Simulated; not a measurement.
## Gradients around a point defect in CaF2 with hydrogen replacing F

Defect: hydrogen replacing F, neutral cell, 24 atoms; a supercell of CaF2 (fluorite type, Fm-3m) built from a computed structure from the Materials Project (it need not be an observed phase), with the ions relaxed around the defect (PBE).

```cif
data_structure
_symmetry_space_group_name_H-M 'P 1'
_symmetry_Int_Tables_number 1
_cell_length_a 7.8009
_cell_length_b 7.8009
_cell_length_c 7.8009
_cell_angle_alpha 60.000
_cell_angle_beta 60.000
_cell_angle_gamma 60.000
_cell_volume 335.67
loop_
_atom_site_label
_atom_site_type_symbol
_atom_site_fract_x
_atom_site_fract_y
_atom_site_fract_z
_atom_site_occupancy
Ca1 Ca 0.00005 0.00005 0.00005 1
Ca2 Ca 0.00005 0.00005 0.49984 1
Ca3 Ca 0.00005 0.49984 0.00005 1
Ca4 Ca 0.99961 0.50013 0.50013 1
Ca5 Ca 0.49984 0.00005 0.00005 1
Ca6 Ca 0.50013 0.99961 0.50013 1
Ca7 Ca 0.50013 0.50013 0.99961 1
Ca8 Ca 0.50013 0.50013 0.50013 1
H9 H 0.37500 0.37500 0.37500 1
F10 F 0.37498 0.37498 0.87502 1
F11 F 0.37498 0.87502 0.37498 1
F12 F 0.37498 0.87502 0.87502 1
F13 F 0.87502 0.37498 0.37498 1
F14 F 0.87502 0.37498 0.87502 1
F15 F 0.87502 0.87502 0.37498 1
F16 F 0.87500 0.87500 0.87500 1
F17 F 0.12500 0.12500 0.12500 1
F18 F 0.12598 0.12598 0.62402 1
F19 F 0.12598 0.62402 0.12598 1
F20 F 0.12598 0.62402 0.62402 1
F21 F 0.62402 0.12598 0.12598 1
F22 F 0.62402 0.12598 0.62402 1
F23 F 0.62402 0.62402 0.12598 1
F24 F 0.62500 0.62500 0.62500 1
```

Sites (sets of like atoms) are named by element and the number of their first atom in this list.

The defect sits at fractional position (0.3750, 0.3750, 0.3750).

The numbers come from a DFT calculation (PBE, plane waves and PAW, scalar-relativistic, 420 eV cutoff, Γ-centred 3×3×3 k-points, Fermi–Dirac smearing 0.01 eV).

C_Q = eQV_zz/h, which is 24.18 MHz for Q = 1 b and V_zz = 10²¹ V/m²; η = (V_xx − V_yy)/V_zz.

Moments used: Q(2H) = 2.858 mb; Q(43Ca) = -40.80 mb. A dash for C_Q marks nuclei without such a moment.

Problem. What gradients do the nuclei at and around the defect feel?

Solution. The run is not spin-polarised.

| site | atoms alike | distance (Å) | to the next image (Å) | V_zz (10²¹ V/m²) | η | C_Q (MHz) |
| --- | --- | --- | --- | --- | --- | --- |
| H | 1 | 0.00 | 7.80 | 0.00 | – | 0 |
| Ca4 | 4 | 2.39 | 6.01 | 0.30 | 0.00 | -0.295 |
| F18 | 6 | 2.75 | 6.17 | 0.26 | 0.47 | – |
| F10 | 6 | 3.90 | 3.90 | -0.097 | 0.48 | – |
| Ca1 | 4 | 4.57 | 4.57 | 0.004 | 0.00 | -0.004 |
| F17 | 2 | 4.78 | 4.78 | 0.00 | – | – |
| F16 | 1 | 5.52 | 5.52 | 0.00 | – | – |

In the pure host every site is cubic and has no gradient, so all of these come from the defect and its images; values under about 0.05 can also be noise of the relaxation.

The impurity has 4 Ca at 2.39 Å; also 6 F at 2.75 Å.

The defect repeats with the cell of 24 atoms, so it feels its images. F10, Ca1, F17 and F16 lie about as near to a second image as to the first, so V_zz and η there (zeros too) aren't those beside a lone defect. The relaxation keeps the site symmetry -43m of the start, so the impurity can't leave its site; a start off the site could end lower.

Run time: the run behind this (24 atoms in its input) took 32 s of wall time on one thread of Arm Neoverse V2. The command was `dft run input.yaml --threads 1 --pin off --max-ram 2560MiB --backend cpu --events-out ev --progress --plain --runs-dir out`. The machine was shared with other jobs. The program was a development build.
